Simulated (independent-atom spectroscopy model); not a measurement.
Simulated ion backscattering from a thin film (Rutherford cross sections with L'Ecuyer screening, mean atomic weights, no energy loss or resonances); ideal resolution, and atoms about as light as the ion give no peak. Conditions: 2.3 MeV ⁴He ions, scattering angle 160°.

Question: Which composition gives this spectrum?

| energy (keV) | relative intensity |
| --- | --- |
| 1857 | 94.6 |
| 1978 | 62.4 |
| 2057 | 100.0 |

In this model the signal per atom, relative to the largest, is 0.315 for the peak at 1857, 0.624 for the peak at 1978, 1.00 for the peak at 2057.

A. LaGe₃Rh
B. La₃Ge₂Rh₂
C. La₃Ge₄Rh₄
D. LaGe₄Rh₆

Answer: A. Assignments: 1857 Ge, 1978 Rh, 2057 La. Intensity over signal per atom gives Ge 94.6/0.315 ≈ 300, Rh 62.4/0.624 ≈ 100, La 100.0/1.00 ≈ 100, in the ratio 3 : 1 : 1.
